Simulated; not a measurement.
# Ni: checking an input

Ni is taken as a measured crystal structure (space group Fm-3m), 1 atom in the cell. Source: COD entry 2102272, which need not be the ambient phase.

Level of theory: DFT, r2SCAN, PAW, plane waves, scalar-relativistic.

```yaml
crystal:
  lattice:
    - [0.0, 1.76735, 1.76735]
    - [1.76735, 0.0, 1.76735]
    - [1.76735, 1.76735, 0.0]
  atoms:
    - { symbol: Ni, position: [0.0, 0.0, 0.0], spin: 2.0 }
magnetization:
  spin_polarized: true
hamiltonian:
  xc: r2scan
  pseudopotentials: { kind: paw }
basis:
  ecutwfc: 500
kpoints:
  mp_grid: { grid: [14, 14, 14] }
scf:
  occupations: { method: fixed }
  lower_state_search: "off"
  max_iter: 80
output:
  forces: true
  stress: true
```

r2SCAN tends to overstate moments and magnetic energies in itinerant metals. With one magnetic atom in the cell its copies can only be parallel; orders in a larger cell may lie lower. Only one magnetic start was run, with no search, so the state need not be the lowest.

Command:
```sh
dft run input.yaml --threads 2 --pin off --max-ram 5120MiB --backend cpu --events-out ev --progress --plain --runs-dir out
```

Machine: 2 threads of Arm Neoverse V2, on a shared host.

**Question.** Does the program run this input?

**Answer.** No, it refuses it: inconsistent input (scf.occupations.method, magnetization): a σ = 0 step fill (method: fixed, or a smearing width below the step floor) with no hard lock on the total moment puts the same N_el/2 bands in each spin channel, which gives a total moment of zero, but the starting moments sum to +2.0000 μB; make the starting moments (crystal.atoms[].spin / magnetization.per_species / magnetization.initial_magnetization) sum to zero, or set magnetization.spin_locking.lock_magnetization: hard with an even integer magnetization.initial_magnetization, or use a smearing method with a finite width, such as fermi_dirac

**Question.** What has to change?

**Answer.** The setting at fault is “fixed occupations”: with Gaussian smearing of 0.1 eV and the automatic number of bands the same cell converges in 12 iterations, spin-polarised, site moments Ni1 0.83 μB, total 0.76 μB per cell, no gap on the k-mesh. Changes that cure it: Fermi–Dirac smearing of 0.1 eV (15 iterations, free energy shifted by -18.1 meV/atom, zero-width estimate shifted by -0.6 meV/atom, pressure -9.1 GPa against -9.3).
